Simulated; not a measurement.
# CuTe (Pmmn)

All numbers below come from DFT PBE+D3(BJ), scalar-relativistic, plane waves, PAW.

Cutoff 420 eV; k points 14×10×6 on the computed 4-atom cell (Γ-centred); Gaussian smearing, width 0.10 eV; no spin polarisation.

The structure is relaxed at this level of theory with its symmetry kept. Whether it is the stable form of this composition wasn't checked.

```cif
data_structure
_symmetry_space_group_name_H-M 'P 1'
_symmetry_Int_Tables_number 1
_cell_length_a 3.1574
_cell_length_b 3.9720
_cell_length_c 6.8002
_cell_angle_alpha 90.000
_cell_angle_beta 90.000
_cell_angle_gamma 90.000
_cell_volume 85.28
loop_
_atom_site_label
_atom_site_type_symbol
_atom_site_fract_x
_atom_site_fract_y
_atom_site_fract_z
_atom_site_occupancy
Cu1 Cu 0.00000 0.50000 0.45742 1
Cu2 Cu 0.50000 0.00000 0.54258 1
Te1 Te 0.00000 0.00000 0.21344 1
Te2 Te 0.50000 0.50000 0.78656 1
```

```json
{
 "Space group": "Pmmn (No. 59)",
 "Volume per atom": "21.32 Å³",
 "Kohn–Sham band gap": "none (metal)",
 "Density of states at the Fermi level": "1.56 states/eV per cell",
 "Löwdin character within 0.5 eV of the Fermi level": "Te 5p 72 %, Cu 3d 21 %",
 "Bader charges (e)": "Cu (2 in the cell) 0.11, Te (2 in the cell) -0.11"
}
```

Spin-orbit coupling is left out, which matters for the bands of heavy elements.

Cost: 1 run of about 2.8 core-minutes, on Arm Neoverse V1 (shared hosts).